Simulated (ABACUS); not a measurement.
# Pd (Fm-3m) in ABACUS: notebook, part 2 of 2

ABACUS 3.10.1. The steps go on from the part before.

**4. Relaxation of cell and atoms, rSCAN**

Input file run_abacus.py:

```python
"""Relaxation by an ASE optimiser with ABACUS as a small file-based calculator."""
import re
import subprocess
import numpy as np
from ase.calculators.calculator import Calculator, all_changes
from ase.filters import FrechetCellFilter
from ase.io import read
from ase.optimize import BFGS
from ase.stress import full_3x3_to_voigt_6_stress
from ase.units import Bohr, GPa

atoms = read("POSCAR")
atoms = atoms[(-atoms.numbers).argsort(kind="stable")]  # ABACUS lists atoms element by element
pseudo = {'Pd': 'Pd_ONCV_PBE-1.2.upf'}
orbital = {}
magmoms = None
kmesh = [8, 8, 8]
params = {
    'suffix': 'Pd',
    'calculation': 'scf',
    'basis_type': 'pw',
    'pseudo_dir': './',
    'symmetry': 1,
    'dft_functional': 'MGGA_X_RSCAN+MGGA_C_RSCAN',
    'ecutwfc': 95,
    'pseudo_rcut': 10,
    'nspin': 1,
    'nbands': 13,
    'ks_solver': 'dav',
    'smearing_method': 'fd',
    'smearing_sigma': 0.00367493,
    'scf_thr': 1e-08,
    'scf_nmax': 100,
    'mixing_type': 'broyden',
    'mixing_beta': 0.7,
    'cal_force': 1,
    'cal_stress': 1,
    'mixing_tau': 1,
    'kpar': 4,
}

def write_input(atoms):
    symbols = atoms.get_chemical_symbols()
    elements = list(dict.fromkeys(symbols))
    lines = ["ATOMIC_SPECIES"] + [f"{e} {atoms.get_masses()[symbols.index(e)]:.4f} {pseudo[e]}" for e in elements]
    if orbital:
        lines += ["", "NUMERICAL_ORBITAL"] + [orbital[e] for e in elements]
    lines += ["", "LATTICE_CONSTANT", f"{1 / Bohr:.10f}", "", "LATTICE_VECTORS"]
    lines += [" ".join(f"{x:.10f}" for x in v) for v in atoms.cell]
    lines += ["", "ATOMIC_POSITIONS", "Direct"]
    for e in elements:
        lines += ["", e, "0.0", str(symbols.count(e))]
        for i, p in enumerate(atoms.get_scaled_positions(wrap=False)):
            if symbols[i] == e:
                mag = "" if magmoms is None else " mag " + " ".join(str(x) for x in (magmoms[i] if isinstance(magmoms[i], list) else [magmoms[i]]))
                lines.append(" ".join(f"{x:.10f}" for x in p) + " 1 1 1" + mag)
    open("STRU", "w").write("\n".join(lines) + "\n")
    open("KPT", "w").write("K_POINTS\n0\nGamma\n%d %d %d 0 0 0\n" % tuple(kmesh))
    open("INPUT", "w").write("INPUT_PARAMETERS\n" + "".join(f"{k:<20s}{v}\n" for k, v in params.items()))

class Abacus(Calculator):
    implemented_properties = ["energy", "free_energy", "forces", "stress"]

    def calculate(self, atoms=None, properties=("energy",), system_changes=all_changes):
        super().calculate(atoms, properties, system_changes)
        write_input(self.atoms)
        subprocess.run(['mpirun', '-np', '4', 'abacus'], check=True)
        log = open("OUT.Pd/running_scf.log").read()
        if "charge density convergence is achieved" not in log:
            raise RuntimeError("SCF not converged")
        rows = lambda title, n: np.array([l.split()[-3:] for l in log.split(title)[-1].split("\n")[2:2 + n]], float)
        energy = float(re.findall(r"FINAL_ETOT_IS (\S+)", log)[-1])
        stress = -rows("TOTAL-STRESS", 3) / 10 * GPa  # ABACUS prints kbar, compression positive
        self.results = dict(energy=energy, free_energy=energy, forces=rows("TOTAL-FORCE", len(self.atoms)), stress=full_3x3_to_voigt_6_stress(stress))

atoms.calc = Abacus()
opt = BFGS(FrechetCellFilter(atoms), logfile="opt.log", trajectory="relax.traj")
print("optimiser converged:", opt.run(fmax=0.01, steps=60))
```

Input file POSCAR:

```
Pd
1.0
    0.0000000000      1.9465000000      1.9465000000
    1.9465000000      0.0000000000      1.9465000000
    1.9465000000      1.9465000000      0.0000000000
Pd
1
Direct
    0.0000000000      0.0000000000      0.0000000000
```

Potentials or basis: SG15 ONCV 1.2 PBE, plane waves.

The run is started by

```console
> OMP_NUM_THREADS=1 python run_abacus.py > log
```

running log:

```text
ABACUS v3.10.1

               Atomic-orbital Based Ab-initio Computation at UStc

 ------------------------------------------------------------------------------------

 READING GENERAL INFORMATION
                           global_out_dir = OUT.Pd/
                           global_in_card = INPUT
                               pseudo_dir = ./
                              orbital_dir =
                                    DSIZE = 4
                                    GSIZE = 1

 READING UNITCELL INFORMATION
                                    ntype = 1
                  lattice constant (Bohr) = 1.88973
              lattice constant (Angstrom) = 1

 READING ATOM TYPE 1
                               atom label = Pd
                      L=0, number of zeta = 1
                      L=1, number of zeta = 1
[... 371 lines left out ...]
       2       -31.7083      0.0234375
       3       -31.6711      0.0234375
       4       -31.6711      0.0234375
       5        13.2651      0.0234375
       6        16.4266      0.0234375
       7        17.1746      0.0234375
       8        17.1746      0.0234375
       9        18.0492      0.0234375
      10        18.6038      0.0234375
      11        38.6705        0.00000
      12        40.8861        0.00000
      13        42.0014        0.00000

[... levels at 2 further k points ...]

------------------------------------------------------------------------------------------
 TOTAL-FORCE (eV/Angstrom)
------------------------------------------------------------------------------------------
                       Pd1         0.0000000000         0.0000000000         0.0000000000
------------------------------------------------------------------------------------------

----------------------------------------------------------------
 TOTAL-STRESS (KBAR)
----------------------------------------------------------------
         0.0047559224         0.0000000000        -0.0000000000
         0.0000000000         0.0047559224        -0.0000000000
         0.0000000000        -0.0000000000         0.0047559224
----------------------------------------------------------------
 TOTAL-PRESSURE: 0.004756 KBAR

 --------------------------------------------
 !FINAL_ETOT_IS -3448.7542639371690711 eV
 --------------------------------------------
```

INPUT:

```text
INPUT_PARAMETERS
suffix              Pd
calculation         scf
basis_type          pw
pseudo_dir          ./
symmetry            1
dft_functional      MGGA_X_RSCAN+MGGA_C_RSCAN
ecutwfc             95
pseudo_rcut         10
nspin               1
nbands              13
ks_solver           dav
smearing_method     fd
smearing_sigma      0.00367493
scf_thr             1e-08
scf_nmax            100
mixing_type         broyden
mixing_beta         0.7
cal_force           1
cal_stress          1
mixing_tau          1
kpar                4
```

Hardware: 4 MPI ranks of Intel Xeon Platinum 8559C (Emerald Rapids), shared host.

Results:

```yaml
Free_energy: -3448.7543 eV
Relaxed_volume: 14.80 Å³/atom
Relaxed_cell: a = 2.756 Å, b = 2.756 Å, c = 2.756 Å, α = 60.00°, β = 60.00°, γ = 60.00°
Space_group_after_relaxing_to_0.05_Å: Fm-3m (No. 225)
Energy_gained_by_relaxing: 0.1 meV/atom
Ionic_steps: 3
Pressure_after_relaxing: 0.0 GPa
Band_gap_on_the_k_mesh: none (metal or under the smearing width)
```

Step by step:
```tsv
step	energy change (eV)	largest force (eV/Å)	pressure (GPa)	volume (Å³)
1	0.0000	0.0000	0.66	14.75
2	-0.0001	0.0000	0.15	14.79
3	-0.0001	0.0000	0.00	14.80
```

Final structure:
```cif
data_structure
_symmetry_space_group_name_H-M 'P 1'
_symmetry_Int_Tables_number 1
_cell_length_a 2.7559
_cell_length_b 2.7559
_cell_length_c 2.7559
_cell_angle_alpha 60.000
_cell_angle_beta 60.000
_cell_angle_gamma 60.000
_cell_volume 14.80
loop_
_atom_site_label
_atom_site_type_symbol
_atom_site_fract_x
_atom_site_fract_y
_atom_site_fract_z
_atom_site_occupancy
Pd1 Pd 0.00000 0.00000 0.00000 1
```

Levels at points of the mesh, in eV from the Fermi level:
```csv
k point,band 5,band 6,band 7,band 8,band 9,band 10,band 11,band 12,band 13
"(0.00, 0.00, 0.00)",-7.28,-2.97,-2.97,-2.97,-1.35,-1.35,18.11,23.02,23.02
"(0.50, 0.50, 0.50)",-5.46,-3.03,-3.03,-0.10,-0.10,1.20,7.54,17.43,22.09
"(0.50, 0.50, 0.00)",-5.58,-5.29,-0.15,0.23,0.23,3.60,11.11,13.86,13.86
```

Caveat: the potentials were made for another functional, which shifts forces and pressure.

**5. Summary**

```csv
task,level,potentials or basis,cell,k mesh,cutoff (eV),orbital files,SCF threshold on the density,eigensolver,optimiser,force threshold,gap on the mesh (eV),pressure (GPa)
single point,PBE,"PseudoDojo NC SR 0.5 PBE standard, TZDP LCAO (the cutoffs set its grid)",as given,11 × 11 × 11,1361,Pd Pd_confined-atom_7au_3s3p3d1f.orb,1e-07,scalapack_gvx,-,-,none,-
single point,rSCAN,"SG15 ONCV 1.2 PBE, plane waves",as given,8 × 8 × 8,1293,-,1e-08,dav,-,-,none,0.8
relaxation of cell and atoms,rSCAN,"SG15 ONCV 1.2 PBE, plane waves",relaxed,8 × 8 × 8,1293,-,1e-08,dav,ASE BFGS,0.01 eV/Å,none,0.0
```

Alike in all rows: no spin polarisation; smearing fermi-dirac 0.05 eV.

Caveats: the potentials were made for another functional, which shifts forces and pressure (some runs); the atomic orbitals were generated for these runs and aren't a published set (some runs); the local potential of these files has a noisy tail that shifts the pressure, which isn't listed (some runs); the basis of atomic orbitals isn't converged, which shifts pressures, moduli and gaps (some runs).

Absolute energies hang on the potentials; compare differences alone.
